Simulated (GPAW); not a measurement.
Write an ASE script for GPAW 26.7.0 that does the following.

* Task: relaxation of cell and atoms
* Functional: PBEsol
* Dispersion: D3(BJ)
* Potentials or basis: PAW data sets generated in the run's folder for this functional
* Cutoff: 600 eV
* Basis: pw
* k mesh: 6 × 6 × 2
* Occupations: fermi-dirac, width 0.05 eV
* Spin: no spin polarisation
* Maxiter: 150
* Optimizer: BFGS
* Fmax: 0.02 eV/Å
* Max steps: 60
* Convergence: density=1e-05 forces=0.0001

WSeS:

```
W Se S
1.0
     3.24811    0.00000    0.00000
    -1.62406    2.81295    0.00000
     0.00000    0.00000   13.45876
W Se S
2 2 2
Direct
  0.66667 0.33333 0.74315
  0.33333 0.66667 0.25685
  0.66667 0.33333 0.13072
  0.33333 0.66667 0.86928
  0.33333 0.66667 0.62976
  0.66667 0.33333 0.37024
```

The cell comes from a database or a generator and needn't be the stable form of this composition.

One way to write it, as run:

run.py

```python
from ase import Atoms
from ase.calculators.mixing import SumCalculator
from ase.filters import FrechetCellFilter
from ase.io import write
from ase.optimize import BFGS
from dftd3.ase import DFTD3
from gpaw import GPAW, PW, setup_paths

setup_paths.insert(0, '.')

atoms = Atoms(['W', 'W', 'Se', 'Se', 'S', 'S'],
              cell=[[3.2481130316, 0.0, 0.0],
                    [-1.6240565158, 2.8129483997, 0.0],
                    [0.0, 0.0, 13.4587627587]],
              scaled_positions=[[0.6666666667, 0.3333333333, 0.74315336],
                                [0.3333333333, 0.6666666667, 0.25684664],
                                [0.6666666667, 0.3333333333, 0.13072411],
                                [0.3333333333, 0.6666666667, 0.86927589],
                                [0.3333333333, 0.6666666667, 0.62976207],
                                [0.6666666667, 0.3333333333, 0.37023793]],
              pbc=True)

calc = GPAW(mode=PW(600),
            xc='PBEsol',
            kpts={'size': (6, 6, 2), 'gamma': True},
            occupations={'name': 'fermi-dirac', 'width': 0.05},
            nbands=46,
            convergence={'density': 1e-05, 'forces': 0.0001},
            maxiter=150,
            txt='gpaw.txt')
atoms.calc = SumCalculator([calc, DFTD3(method='pbesol', damping='d3bj')])
opt = BFGS(FrechetCellFilter(atoms), trajectory='relax.traj', logfile='-')
done = opt.run(fmax=0.02, steps=60)
calc.write('gs.gpw')
write('result.traj', atoms)
print('Converged:', done)
print('Cell:', atoms.cell.cellpar().round(4))
print('Volume:', round(atoms.get_volume(), 4))
print(atoms.get_scaled_positions().round(5))
```

Potentials or basis: PAW data sets generated in the run's folder for this functional, pw.

Launch:

```sh
$ gpaw-setup -f PBEsol S Se W
$ OMP_NUM_THREADS=1 python run.py
```

It gave:

```
Relaxed volume                         : 17.56 Å³/atom
Relaxed cell                           : a = 3.171 Å, b = 3.171 Å, c = 12.097 Å, α = 90.00°, β = 90.00°, γ = 120.00°
Space group after relaxing (to 0.05 Å) : P-3m1 (No. 164)
Energy gained by relaxing              : 57.5 meV/atom
Ionic steps                            : 20
Pressure after relaxing                : 0.0 GPa
Largest force after relaxing           : 0.003 eV/Å
Band gap on the k mesh                 : 0.52 eV, indirect (least direct gap 1.81 eV)
Dispersion energy per atom             : -0.447 eV
```

Caveat: the real-space grid changes only in steps as the cell moves; spin-orbit coupling is left out, which moves the levels of the heavy elements.

It took 14 min on 1 thread of Arm Neoverse V2, with other jobs on the host, peak memory 0.36 GiB.
